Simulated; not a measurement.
**Field gradients of Ba3MgNb2O9 from run to run**

Cell of run 1: a computed structure from the Materials Project (it need not be an observed phase), atoms as given.

```cif
data_Ba3MgNb2O9
_symmetry_space_group_name_H-M 'P-3m1'
_symmetry_Int_Tables_number 164
_cell_length_a 5.8624
_cell_length_b 5.8624
_cell_length_c 7.1945
_cell_angle_alpha 90.000
_cell_angle_beta 90.000
_cell_angle_gamma 120.000
loop_
_atom_site_label
_atom_site_type_symbol
_atom_site_symmetry_multiplicity
_atom_site_Wyckoff_symbol
_atom_site_fract_x
_atom_site_fract_y
_atom_site_fract_z
Ba1 Ba 1 a 0.0000 0.0000 0.0000
Ba2 Ba 2 d 0.3333 0.6667 0.6680
Mg Mg 1 b 0.0000 0.0000 0.5000
Nb Nb 2 d 0.3333 0.6667 0.1793
O7 O 6 i 0.8287 0.1713 0.6738
O13 O 3 e 0.5000 0.0000 0.0000
```

One atom of each set is listed.

Relaxed positions (PBE, cell held):

Ba1 (0.0000, 0.0000, 0.0000)
Ba2 (0.3333, 0.6667, 0.6693)
Mg (0.0000, 0.0000, 0.5000)
Nb (0.3333, 0.6667, 0.1789)
O7 (0.8274, 0.1726, 0.6756)
O13 (0.5000, 0.0000, 0.0000)

All runs are DFT with the program (plane waves and PAW, scalar-relativistic unless spin–orbit coupling is named, Γ-centred meshes, Fermi–Dirac smearing where given) in this cell.

Run 1: PBE, atoms as given; 420 eV, 5×5×4 k-points, smearing 0.02 eV.
Run 2: PBE, atoms relaxed; 420 eV, 5×5×4 k-points, smearing 0.02 eV.
Run 3: r2SCAN, at the relaxed atoms; 500 eV, 5×5×4 k-points, smearing 0.02 eV.
Run 4: PBE, gradients read without the response of the cores, at the relaxed atoms; 420 eV, 5×5×4 k-points, smearing 0.02 eV.

| run | Ba1 V_zz (η) | Ba2 V_zz (η) | Nb V_zz (η) | O7 V_zz (η) | O13 V_zz (η) |
| --- | --- | --- | --- | --- | --- |
| 1 | 0.055 (0.00) | 0.16 (0.00) | 0.92 (0.00) | 0.51 (0.48) | 2.08 (0.05) |
| 2 | 0.53 (0.00) | -0.050 (0.00) | 1.02 (0.00) | 0.51 (0.58) | 1.96 (0.07) |
| 3 | ? | ? | ? | ? | ? |
| 4 | 0.56 (0.00) | -0.073 (0.00) | 1.02 (0.00) | 0.54 (0.53) | 2.03 (0.07) |

V_zz in 10²¹ V/m²; 5 of the 6 sets of like atoms are followed.

Problem. Estimate the row of run 3.

Solution. Ba1: 0.42 (0.00); Ba2: 0.036 (0.00); Nb: 0.98 (0.00); O7: 0.63 (0.31); O13: 2.19 (0.06). It lies nearest to run 4, from whose tensors on these sites it differs by 0.17 at most (largest principal value of the difference, on O13). Taken one at a time, the positions of the atoms (as given or relaxed) move the tensors on these sites by up to 0.47 (largest principal value of the change, on Ba1), the functional (r2SCAN with its higher cutoff) by 0.24 (O13), the response of the cores by 0.07 (O13).

Without spin–orbit coupling (the program notes it for Ba and Nb) the gradients can shift by some per cent, and by up to a factor of two, as the program warns. In run 1 the atoms aren't at the calculated equilibrium (largest force 0.52 eV/Å). The cell isn't the equilibrium one in run 3 (calculated pressure -5 GPa), and the entry's cell may itself be off.

Time and hardware: 4 timed runs behind this (inputs of 15 atoms) took 22 to 86 s of wall time each, on one thread of Arm Neoverse V2. Launch command: `dft run input.yaml --threads 1 --pin off --max-ram 2560MiB --backend cpu --events-out ev --progress --plain --runs-dir out`. The hosts were shared with other jobs. The program was a development build.
